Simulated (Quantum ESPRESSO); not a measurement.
# CrN (P-6m2) in Quantum ESPRESSO: settings compared

Aim: see how the results for CrN move with the level of theory and the settings. Levels: PBEsol, PBE. Tasks: phonons.

All numbers are computed with Quantum ESPRESSO 7.5; they aren't measurements. Logs are shortened: lines on timing, memory, paths and dates and some standing lists are left out, and cuts for length are marked.

**1. The crystal as given**

The structure is hexagonal, space group P-6m2 (No. 187). Conventional cell: a = 2.672 Å, b = 2.672 Å, c = 2.579 Å, α = 90.00°, β = 90.00°, γ = 120.00°. Around Cr (site symmetry -6m2) lie 6 N at 2.01 Å. Around N (site symmetry -6m2) lie 6 Cr at 2.01 Å.

The cell comes from a database or a generator and needn't be the stable form of this composition.

**2. Phonons, PBEsol, collinear spin, ferromagnetic start**

Contents of pw.in:

```
&CONTROL
  calculation = 'scf'
  prefix = 'pwscf'
  outdir = './tmp'
  pseudo_dir = './pseudo'
  tprnfor = .true.
  tstress = .true.
  disk_io = 'low'
/
&SYSTEM
  ibrav = 0
  celldm(1) = 8
  nat = 2
  ntyp = 2
  ecutwfc = 45
  ecutrho = 360
  nbnd = 19
  occupations = 'smearing'
  smearing = 'mv'
  degauss = 0.01469973
  nspin = 2
  starting_magnetization(1) = 0.2143
  starting_magnetization(2) = 0
/
&ELECTRONS
  conv_thr = 4d-10
  electron_maxstep = 120
  mixing_beta = 0.3
/
ATOMIC_SPECIES
Cr    51.9961 cr_pbesol_v1.5.uspp.F.UPF
N     14.0070 n_pbesol_v1.2.uspp.F.UPF
CELL_PARAMETERS alat
  0.6311178968622   0.0000000000000   0.0000000000000
 -0.3155589484429   0.5465641314777   0.0000000000000
  0.0000000000000   0.0000000000000   0.6091870140249
ATOMIC_POSITIONS crystal
Cr     0.6666666667    0.3333333333    0.5000000000
N      0.3333333333    0.6666666667    0.0000000000
K_POINTS automatic
11 11 10 0 0 0
```

Contents of relax.in:

```
&CONTROL
  calculation = 'vc-relax'
  prefix = 'pwscf'
  outdir = './tmp'
  pseudo_dir = './pseudo'
  tprnfor = .true.
  tstress = .true.
  disk_io = 'low'
  nstep = 40
  forc_conv_thr = 0.0001
  etot_conv_thr = 1d-06
/
&SYSTEM
  ibrav = 0
  celldm(1) = 8
  nat = 2
  ntyp = 2
  ecutwfc = 45
  ecutrho = 360
  nbnd = 19
  occupations = 'smearing'
  smearing = 'mv'
  degauss = 0.01469973
  nspin = 2
  starting_magnetization(1) = 0.2143
  starting_magnetization(2) = 0
/
&ELECTRONS
  conv_thr = 4d-10
  electron_maxstep = 120
  mixing_beta = 0.3
/
&IONS
  ion_dynamics = 'bfgs'
/
&CELL
  cell_dynamics = 'bfgs'
  press = 0
  press_conv_thr = 0.2
/
ATOMIC_SPECIES
Cr    51.9961 cr_pbesol_v1.5.uspp.F.UPF
N     14.0070 n_pbesol_v1.2.uspp.F.UPF
CELL_PARAMETERS alat
  0.6311178968691   0.0000000000068   0.0000000000000
 -0.3155589484405   0.5465641314683   0.0000000000000
  0.0000000000000   0.0000000000000   0.6091870140249
ATOMIC_POSITIONS crystal
Cr     0.6666666667    0.3333333333    0.5000000000
N      0.3333333334    0.6666666666    0.0000000000
K_POINTS automatic
11 11 10 0 0 0
```

Contents of scf2.in:

```
&CONTROL
  calculation = 'scf'
  prefix = 'pwscf'
  outdir = './tmp'
  pseudo_dir = './pseudo'
  tprnfor = .true.
  tstress = .true.
  disk_io = 'low'
/
&SYSTEM
  ibrav = 0
  celldm(1) = 8
  nat = 2
  ntyp = 2
  ecutwfc = 45
  ecutrho = 360
  nbnd = 19
  occupations = 'smearing'
  smearing = 'mv'
  degauss = 0.01469973
  nspin = 2
  starting_magnetization(1) = 0.2143
  starting_magnetization(2) = 0
/
&ELECTRONS
  conv_thr = 1d-13
  electron_maxstep = 120
  mixing_beta = 0.3
  startingpot = 'file'
  startingwfc = 'file'
/
ATOMIC_SPECIES
Cr    51.9961 cr_pbesol_v1.5.uspp.F.UPF
N     14.0070 n_pbesol_v1.2.uspp.F.UPF
CELL_PARAMETERS alat
  0.6254707724415   0.0000000000068   0.0000000000000
 -0.3127353862267   0.5416735782556   0.0000000000000
  0.0000000000000   0.0000000000000   0.6069206675859
ATOMIC_POSITIONS crystal
Cr     0.6666666667    0.3333333333    0.5000000000
N      0.3333333334    0.6666666666    0.0000000000
K_POINTS automatic
11 11 10 0 0 0
```

Contents of ph.in:

```
phonons of CrN
&INPUTPH
  prefix = 'pwscf'
  outdir = './tmp'
  tr2_ph = 1d-18
  fildyn = 'dyn'
  niter_ph = 90
  alpha_mix(1) = 0.4
/
0.0000000000 0.0000000000 0.0000000000
```

Contents of dynmat.in:

```
&INPUT
  fildyn = 'dyn'
  asr = 'crystal'
  filout = 'dynmat.disp'
  fileig = 'dynmat.eig'
/
```

Potentials or basis: GBRV 1.5 PBEsol.

The run is started by

```sh
OMP_NUM_THREADS=1 pw.x -in pw.in > pw.out
OMP_NUM_THREADS=1 pw.x -in relax.in > relax.out
OMP_NUM_THREADS=1 pw.x -in scf2.in > scf2.out
OMP_NUM_THREADS=1 ph.x -in ph.in > ph.out
OMP_NUM_THREADS=1 dynmat.x -in dynmat.in > dynmat.out
```

pw.out:

```text
This program is part of the open-source Quantum ESPRESSO suite
     for quantum simulation of materials; please cite
[... 9 lines left out ...]
     --------------------
     sticks:   dense  smooth     PW     G-vecs:    dense   smooth      PW
     Sum         637     313    109                12425     4365     863

     Using Slab Decomposition

     bravais-lattice index     =            0
     lattice parameter (alat)  =       8.0000  a.u.
     unit-cell volume          =     107.5901 (a.u.)^3
     number of atoms/cell      =            2
     number of atomic types    =            2
     number of electrons       =        19.00
     number of Kohn-Sham states=           19
     kinetic-energy cutoff     =      45.0000  Ry
     charge density cutoff     =     360.0000  Ry
     scf convergence threshold =      4.0E-10
     mixing beta               =       0.3000
     number of iterations used =            8  plain     mixing
     Exchange-correlation= SLA  PW   PSX  PSC
                           (   1   4  10   8   0   0   0)

     celldm(1)=   8.000000  celldm(2)=   0.000000  celldm(3)=   0.000000
     celldm(4)=   0.000000  celldm(5)=   0.000000  celldm(6)=   0.000000

     crystal axes: (cart. coord. in units of alat)
               a(1) = (   0.631118   0.000000   0.000000 )
               a(2) = (  -0.315559   0.546564   0.000000 )
               a(3) = (   0.000000   0.000000   0.609187 )

     reciprocal axes: (cart. coord. in units 2 pi/alat)
               b(1) = (  1.584490  0.914806 -0.000000 )
               b(2) = (  0.000000  1.829611  0.000000 )
               b(3) = (  0.000000 -0.000000  1.641532 )

     PseudoPot. # 1 for Cr read from file:
     cr_pbesol_v1.5.uspp.F.UPF
     Pseudo is Ultrasoft + core correction, Zval = 14.0
     Generated by new atomic code, or converted to UPF format
     Using radial grid of  857 points,  6 beta functions with:
                l(1) =   0
                l(2) =   0
                l(3) =   1
                l(4) =   1
                l(5) =   2
                l(6) =   2
     Q(r) pseudized with  8 coefficients,  rinner =    0.950   0.950   0.950
                                                       0.950   0.950

     PseudoPot. # 2 for N  read from file:
     n_pbesol_v1.2.uspp.F.UPF
     Pseudo is Ultrasoft + core correction, Zval =  5.0
     Generated by new atomic code, or converted to UPF format
     Using radial grid of  729 points,  4 beta functions with:
                l(1) =   0
                l(2) =   0
                l(3) =   1
                l(4) =   1
     Q(r) pseudized with  8 coefficients,  rinner =    0.900   0.900   0.900

     atomic species   valence    mass     pseudopotential
     Cr               14.00    51.99610     Cr( 1.00)
     N                 5.00    14.00700     N ( 1.00)

     Starting magnetic structure
     atomic species   magnetization
     Cr              0.214
     N               0.000

     12 Sym. Ops. (no inversion) found

   Cartesian axes

     site n.     atom                  positions (alat units)
         1        Cr     tau(   1) = (   0.3155589   0.1821880   0.3045935  )
         2        N      tau(   2) = (  -0.0000000   0.3643761   0.0000000  )

     number of k points=    96  Marzari-Vanderbilt smearing, width (Ry)=  0.0147
                       cart. coord. in units 2pi/alat
        k(    1) = (   0.0000000   0.0000000   0.0000000), wk =   0.0008264
        k(    2) = (   0.0000000   0.0000000   0.1641532), wk =   0.0016529
        k(    3) = (   0.0000000   0.0000000   0.3283064), wk =   0.0016529
        k(    4) = (   0.0000000   0.0000000   0.4924596), wk =   0.0016529
        k(    5) = (   0.0000000   0.0000000   0.6566128), wk =   0.0016529
        k(    6) = (   0.0000000   0.0000000  -0.8207660), wk =   0.0008264
[... 88 lines left out ...]
        k(   95) = (   0.4321336   0.9148057   0.6566128), wk =   0.0099174
        k(   96) = (   0.4321336   0.9148057  -0.8207660), wk =   0.0049587

     Dense  grid:    12425 G-vectors     FFT dimensions: (  32,  32,  30)

     Smooth grid:     4365 G-vectors     FFT dimensions: (  24,  24,  24)

     Check: negative core charge=   -0.000010
     Generating pointlists ...
     new r_m :   0.1959 (alat units)  1.5672 (a.u.) for type    1
     new r_m :   0.1959 (alat units)  1.5672 (a.u.) for type    2

     Initial potential from superposition of free atoms

     starting charge      18.0000, renormalised to      19.0000

     negative rho (up, down):  6.076E-04 3.871E-04
     Starting wfcs are   14 randomized atomic wfcs +    5 random wfcs

     Self-consistent Calculation

     iteration #  1     ecut=    45.00 Ry     beta= 0.30
     Davidson diagonalization with overlap
     ethr =  1.00E-02,  avg # of iterations =  5.0

     negative rho (up, down):  7.500E-04 1.018E-03

     total energy              =    -195.08362629 Ry
     estimated scf accuracy    <       2.14361493 Ry

     total magnetization       =     1.00 Bohr mag/cell
     absolute magnetization    =     1.08 Bohr mag/cell

     iteration #  2     ecut=    45.00 Ry     beta= 0.30
     Davidson diagonalization with overlap
     ethr =  1.00E-02,  avg # of iterations =  1.7

     negative rho (up, down):  3.607E-04 1.067E-03

     total energy              =    -195.48286244 Ry
     estimated scf accuracy    <       0.46205333 Ry

     total magnetization       =     0.96 Bohr mag/cell
     absolute magnetization    =     1.44 Bohr mag/cell

     iteration #  3     ecut=    45.00 Ry     beta= 0.30
     Davidson diagonalization with overlap
     ethr =  2.43E-03,  avg # of iterations =  1.0

     negative rho (up, down):  0.000E+00 1.461E-03

     total energy              =    -195.56047994 Ry
     estimated scf accuracy    <       0.06810631 Ry

     total magnetization       =     0.93 Bohr mag/cell
     absolute magnetization    =     1.21 Bohr mag/cell

     iteration #  4     ecut=    45.00 Ry     beta= 0.30
     Davidson diagonalization with overlap
     ethr =  3.58E-04,  avg # of iterations =  2.2

     negative rho (up, down):  0.000E+00 1.408E-03

     total energy              =    -195.57040384 Ry
     estimated scf accuracy    <       0.04670934 Ry

     total magnetization       =     0.76 Bohr mag/cell
     absolute magnetization    =     1.07 Bohr mag/cell

     iteration #  5     ecut=    45.00 Ry     beta= 0.30
     Davidson diagonalization with overlap
     ethr =  2.46E-04,  avg # of iterations =  1.2

     negative rho (up, down):  0.000E+00 1.395E-03

     total energy              =    -195.58079439 Ry
     estimated scf accuracy    <       0.01497930 Ry

     total magnetization       =     0.68 Bohr mag/cell
     absolute magnetization    =     0.90 Bohr mag/cell

     iteration #  6     ecut=    45.00 Ry     beta= 0.30
     Davidson diagonalization with overlap
     ethr =  7.88E-05,  avg # of iterations =  1.4

     negative rho (up, down):  0.000E+00 1.616E-03

     total energy              =    -195.58406415 Ry
     estimated scf accuracy    <       0.00753387 Ry

     total magnetization       =     0.43 Bohr mag/cell
     absolute magnetization    =     0.62 Bohr mag/cell

     iteration #  7     ecut=    45.00 Ry     beta= 0.30
     Davidson diagonalization with overlap
     ethr =  3.97E-05,  avg # of iterations =  1.2

     negative rho (up, down):  4.508E-05 1.140E-03

     total energy              =    -195.58452055 Ry
     estimated scf accuracy    <       0.01999232 Ry

     total magnetization       =     0.59 Bohr mag/cell
     absolute magnetization    =     0.85 Bohr mag/cell

     iteration #  8     ecut=    45.00 Ry     beta= 0.30
     Davidson diagonalization with overlap
     ethr =  3.97E-05,  avg # of iterations =  1.1

     negative rho (up, down):  2.426E-04 9.486E-04

     total energy              =    -195.58786708 Ry
     estimated scf accuracy    <       0.00361284 Ry

     total magnetization       =     0.36 Bohr mag/cell
     absolute magnetization    =     0.51 Bohr mag/cell

     iteration #  9     ecut=    45.00 Ry     beta= 0.30
     Davidson diagonalization with overlap
     ethr =  1.90E-05,  avg # of iterations =  1.0

     negative rho (up, down):  2.716E-04 9.208E-04

     total energy              =    -195.58862703 Ry
     estimated scf accuracy    <       0.00063641 Ry

     total magnetization       =     0.26 Bohr mag/cell
     absolute magnetization    =     0.35 Bohr mag/cell

     iteration # 10     ecut=    45.00 Ry     beta= 0.30
     Davidson diagonalization with overlap
     ethr =  3.35E-06,  avg # of iterations =  1.4
[... 37 lines left out ...]
     negative rho (up, down):  5.535E-04 6.363E-04

     total energy              =    -195.58896435 Ry
     estimated scf accuracy    <       0.00000903 Ry

     total magnetization       =     0.07 Bohr mag/cell
     absolute magnetization    =     0.09 Bohr mag/cell

     iteration # 14     ecut=    45.00 Ry     beta= 0.30
     Davidson diagonalization with overlap
     ethr =  4.75E-08,  avg # of iterations =  2.0

     negative rho (up, down):  5.711E-04 6.199E-04

     total energy              =    -195.58899591 Ry
     estimated scf accuracy    <       0.00000183 Ry

     total magnetization       =     0.04 Bohr mag/cell
     absolute magnetization    =     0.05 Bohr mag/cell

     iteration # 15     ecut=    45.00 Ry     beta= 0.30
     Davidson diagonalization with overlap
     ethr =  9.61E-09,  avg # of iterations =  2.0

     negative rho (up, down):  5.975E-04 5.936E-04

     total energy              =    -195.58898502 Ry
     estimated scf accuracy    <       0.00000039 Ry

     total magnetization       =     0.02 Bohr mag/cell
     absolute magnetization    =     0.03 Bohr mag/cell

     iteration # 16     ecut=    45.00 Ry     beta= 0.30
     Davidson diagonalization with overlap
     ethr =  2.06E-09,  avg # of iterations =  2.5

     negative rho (up, down):  5.936E-04 5.977E-04

     total energy              =    -195.58900506 Ry
     estimated scf accuracy    <       0.00000006 Ry

     total magnetization       =    -0.00 Bohr mag/cell
     absolute magnetization    =     0.00 Bohr mag/cell

     iteration # 17     ecut=    45.00 Ry     beta= 0.30
     Davidson diagonalization with overlap
     ethr =  3.11E-10,  avg # of iterations =  2.0

     negative rho (up, down):  5.969E-04 5.944E-04

     total energy              =    -195.58900550 Ry
     estimated scf accuracy    <       0.00000003 Ry

     total magnetization       =     0.00 Bohr mag/cell
     absolute magnetization    =     0.00 Bohr mag/cell

     iteration # 18     ecut=    45.00 Ry     beta= 0.30
     Davidson diagonalization with overlap
     ethr =  1.46E-10,  avg # of iterations =  2.0

     negative rho (up, down):  5.961E-04 5.952E-04

     total energy              =    -195.58900580 Ry
     estimated scf accuracy    <          1.8E-09 Ry

     total magnetization       =    -0.00 Bohr mag/cell
     absolute magnetization    =     0.00 Bohr mag/cell

     iteration # 19     ecut=    45.00 Ry     beta= 0.30
     Davidson diagonalization with overlap
     ethr =  9.24E-12,  avg # of iterations =  2.0

     negative rho (up, down):  5.961E-04 5.953E-04

     Magnetic moment per site  (integrated on atomic sphere of radius R)
     atom   1 (R=0.196)  charge= 11.0677  magn= -0.0004
     atom   2 (R=0.196)  charge=  4.4016  magn=  0.0000

     End of self-consistent calculation

     Number of k-points >= 100: set verbosity='high' to print the bands.

     the Fermi energy is    19.6066 ev

!    total energy              =    -195.58900584 Ry
     estimated scf accuracy    <          1.7E-10 Ry
     smearing contrib. (-TS)   =      -0.00009800 Ry
     internal energy E=F+TS    =    -195.58890784 Ry

     The total energy is F=E-TS. E is the sum of the following terms:
     one-electron contribution =     -53.69622705 Ry
     hartree contribution      =      39.44411355 Ry
     xc contribution           =     -27.63693582 Ry
     ewald contribution        =    -153.69985851 Ry

     total magnetization       =    -0.00 Bohr mag/cell
     absolute magnetization    =     0.00 Bohr mag/cell

     convergence has been achieved in  19 iterations

     negative rho (up, down):  5.961E-04 5.953E-04

     Forces acting on atoms (cartesian axes, Ry/au):

     atom    1 type  1   force =     0.00000000    0.00000000    0.00000000
     atom    2 type  2   force =    -0.00000000   -0.00000000    0.00000000

     Total force =     0.000000     Total SCF correction =     0.000000

     Computing stress (Cartesian axis) and pressure

     negative rho (up, down):  5.961E-04 5.953E-04
          total   stress  (Ry/bohr**3)                   (kbar)     P=      -78.23
  -0.00057790  -0.00000000   0.00000000          -85.01       -0.00        0.00
  -0.00000000  -0.00057790   0.00000000           -0.00      -85.01        0.00
   0.00000000   0.00000000  -0.00043952            0.00        0.00      -64.66

=------------------------------------------------------------------------------=
   JOB DONE.
=------------------------------------------------------------------------------=
```

It took 13 min on 1 thread of Arm Neoverse V1, shared host; peak memory 0.11 GiB.

What came out:

```yaml
Free_energy: -2661.1324 eV
Relaxed_volume: 7.80 Å³/atom
Relaxed_cell: a = 2.648 Å, b = 2.648 Å, c = 2.569 Å, α = 90.00°, β = 90.00°, γ = 120.00°
Space_group_after_relaxing_to_0.05_Å: P-6m2 (No. 187)
Pressure_after_relaxing: 0.0 GPa
Band_gap_on_the_k_mesh: none (metal or under the smearing width)
Net_moment: 0.00 μB per cell
Absolute_moment: 0.00 μB per cell
Valence_electrons_inside_the_program's_atomic_spheres: Cr 11.07; N 4.40
Highest_phonon_frequency_at_Γ: 604 cm⁻¹
```

Step by step:
```csv
step,energy change (eV),largest force (eV/Å),pressure (GPa),volume (Å³)
1,0.0000,0.0000,-7.82,15.94
2,-0.0020,0.0000,7.65,15.32
3,-0.0088,0.0000,-0.29,15.61
4,-0.0089,0.0000,-0.03,15.60
5,-0.0089,0.0000,0.01,15.60
```

Final structure:
```yaml
crystal:
  lattice:
    - [2.64788, 0.00000, 0.00000]
    - [-1.32394, 2.29313, 0.00000]
    - [0.00000, 0.00000, 2.56935]
  atoms:
    - { symbol: Cr, position: [0.66667, 0.33333, 0.50000] }
    - { symbol: N, position: [0.33333, 0.66667, 0.00000] }
```

Phonon frequencies in cm⁻¹ (negative: imaginary):
| q point | frequencies |
| --- | --- |
| (0.000, 0.000, 0.000) | -2 -2 3 595 604 604 |

Optical modes at Γ, degenerate ones joined:
| cm⁻¹ | components | symmetry | active in |
| --- | --- | --- | --- |
| 595 | 1 | A''2 | IR |
| 604 | 2 | E' | IR and Raman |

Caveat: the mesh is thin for the phonons of a metal; the starting moments collapsed, and a magnetic state may lie lower. With open d or f shells a metallic result of PBEsol can be an artefact of self-interaction; +U or a hybrid may open a gap.

(Part 1 of 2 ends here.)
